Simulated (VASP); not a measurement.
NiO2: single point with PBE+U

NiO2:

```
Ni O
1.0
     2.43770   -1.40705    0.00000
     2.43770    1.40705    0.00000
    -1.60732    0.00000    4.52531
Ni O
1 2
Direct
  0.00000 0.00000 0.00000
  0.73800 0.73800 0.23100
  0.26200 0.26200 0.76900
```

```
Program                : VASP 6.6.1
Task                   : single point
Functional             : PBE
Potentials or basis    : VASP PAW PBE potentials, release 64 (Ni, O)
Cutoff                 : 520 eV
k mesh                 : 8 × 8 × 4
Occupations            : gaussian, width 0.05 eV
Spin                   : collinear spin, ferromagnetic start
Starting moments       : [1.0, 0.0, 0.0] μB
Hubbard terms          : Ni d U = 8 eV
Further INCAR settings : ALGO = Normal; EDIFF = 1e-07
```

```json
{
 "Pressure": "-4.6 GPa",
 "Largest force": "1.272 eV/Å",
 "Band gap on the k mesh": "none (metal or under the smearing width)",
 "Net moment": "0.00 μB per cell",
 "Site moments": "Ni +1.17; O -0.50 μB",
 "Valence electrons inside the program's atomic spheres": "Ni 9.41; O 4.86"
}
```

Forces on the atoms (eV/Å):
```
Ni   0.000  0.000  0.000
O    0.160  0.000 -1.262
O   -0.160  0.000  1.262
```

Stress tensor (GPa, compression positive):
```
 -1.60   0.00   1.72
  0.00  -0.69   0.00
  1.72   0.00 -11.44
```

Levels at points of the mesh, in eV from the Fermi level:
Spin up:
```
           k point  band 7  band 8  band 9  band 10  band 11  band 12  band 13  band 14  band 15  band 16
(0.00, 0.00, 0.00)   -5.59   -2.49   -0.30    -0.21     0.24     0.95     1.06     7.63    11.21    15.79
(0.50, 0.00, 0.00)   -4.89   -3.70   -2.92    -1.60    -1.50     0.36     0.78    12.60    12.96    14.94
(0.50, 0.50, 0.00)   -4.90   -4.12   -3.20    -1.78    -1.07     1.00     1.06    11.56    12.07    14.56
(0.00, 0.00, 0.50)   -5.58   -1.57   -1.55    -0.41    -0.30     1.01     1.15     9.44    10.49    15.94
(0.50, 0.00, 0.50)   -4.86   -4.09   -3.28    -1.75    -1.11     0.96     1.06    11.62    12.06    14.41
(0.50, 0.50, 0.50)   -4.93   -3.80   -2.85    -1.58    -1.36     0.24     0.85    12.63    12.87    15.07
```
Spin down:
```csv
k point,band 7,band 8,band 9,band 10,band 11,band 12,band 13,band 14,band 15,band 16
"(0.00, 0.00, 0.00)",-2.74,-2.57,-1.11,-1.06,-0.99,3.48,3.48,7.39,11.11,15.21
"(0.50, 0.00, 0.00)",-3.30,-2.75,-2.56,-2.28,-2.21,3.25,3.51,12.36,12.97,14.80
"(0.50, 0.50, 0.00)",-3.24,-2.81,-2.48,-2.06,-1.85,3.52,3.60,11.41,12.16,14.56
"(0.00, 0.00, 0.50)",-2.61,-2.51,-2.05,-1.21,-1.14,3.49,3.52,9.10,10.16,15.73
"(0.50, 0.00, 0.50)",-3.33,-2.63,-2.47,-2.10,-1.95,3.44,3.61,11.48,12.16,14.38
"(0.50, 0.50, 0.50)",-3.16,-2.93,-2.37,-2.29,-2.24,3.33,3.50,12.39,12.88,14.74
```

Eigenvalues of the final occupation matrices:
| site | spin | trace | eigenvalues |
| --- | --- | --- | --- |
| site 1 d | 1 | 4.72 | 0.86 0.87 0.99 1.00 1.00 |
| site 1 d | 2 | 3.60 | 0.29 0.31 1.00 1.00 1.00 |

It took 66 s on 1 thread of Intel(R) Xeon(R) Platinum 8488C (Sapphire Rapids), with other jobs on the host, peak memory 0.21 GiB.

Caveat: forces of over 1 eV/Å show positions far from the minimum, so gaps and moduli don't describe the material at rest. The state reached can hang on the start; a lower one may exist.
